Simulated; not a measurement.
Crystal: EuFe2As2.

```
CELL_PARAMETERS angstrom
0.00000 2.77730 6.02950
2.74915 0.00000 6.02950
2.74915 2.77730 0.00000
ATOMIC_POSITIONS crystal
Eu 0.00000 0.00000 0.00000
As 0.63680 0.63680 0.36320
As 0.36320 0.36320 0.63680
Fe 0.25000 0.25000 0.25000
Fe 0.75000 0.75000 0.75000
```

* Program: an electronic-structure code
* Task: relaxation of cell and atoms
* Functional: LDA
* Potentials or basis: built-in PAW
* Cutoff: 420 eV (not typed: the program's choice for these potentials)
* k mesh: 7 × 7 × 7
* Occupations: fermi-dirac, width 0.05 eV
* Spin: collinear spin, ferromagnetic start
* Starting moments: [7.0, 0.0, 0.0, 3.0, 3.0] μB

At the start: volume 18.41 Å³/atom.

Q: Where does the relaxation end?

A: It ends after 11 steps and the volume is 15.53 Å³/atom (-15.6 %); space group I4/mmm (No. 139, to 0.05 Å); moment 6.78 μB per cell.

The path:
```csv
step,energy change (eV),largest force (eV/Å),volume (Å³)
1,0.0000,1.4283,92.07
2,-0.5865,1.0393,81.55
3,-0.7265,0.0499,78.62
4,-0.8031,0.3370,78.07
5,-0.8239,0.1760,76.87
6,-0.8343,0.1463,77.62
7,-0.8356,0.0000,77.75
8,-0.8356,0.0001,77.71
9,-0.8311,0.0010,77.71
10,-0.8312,0.0003,77.67
11,-0.8312,0.0003,77.67
```

Final structure:
```
Eu As Fe
1.0
     0.00000    2.75394    5.12029
     2.75393    0.00000    5.12029
     2.75393    2.75394    0.00000
Eu As Fe
1 2 2
Direct
  0.00000 0.00000 0.00000
  0.63758 0.63758 0.36242
  0.36242 0.36242 0.63758
  0.25000 0.25000 0.25000
  0.75000 0.75000 0.75000
```

Caveat: the volume moved by over 15 %; the plane-wave basis is chosen anew once the cell has moved, so the energies of steps on either side of that aren't comparable; without U or exact exchange the f levels are misplaced, which can shift volumes; only a ferromagnetic start was run, and an antiferromagnetic order may lie lower in energy; the PAW data sets come from PBE, with cores solved anew for the run's functional, which leaves a small shift of forces and pressure.

Run time: the LDA cell relaxation behind this (5 atoms in its input) took 9.5 min of wall time on 2 threads of AMD EPYC (Zen 3), with a peak memory of 1 GiB. The command was `dft run input.yaml --threads 2 --pin off --max-ram 5632MiB --backend cpu --events-out ev --progress --plain --runs-dir out`. The host was shared with other jobs. The program was a development build.
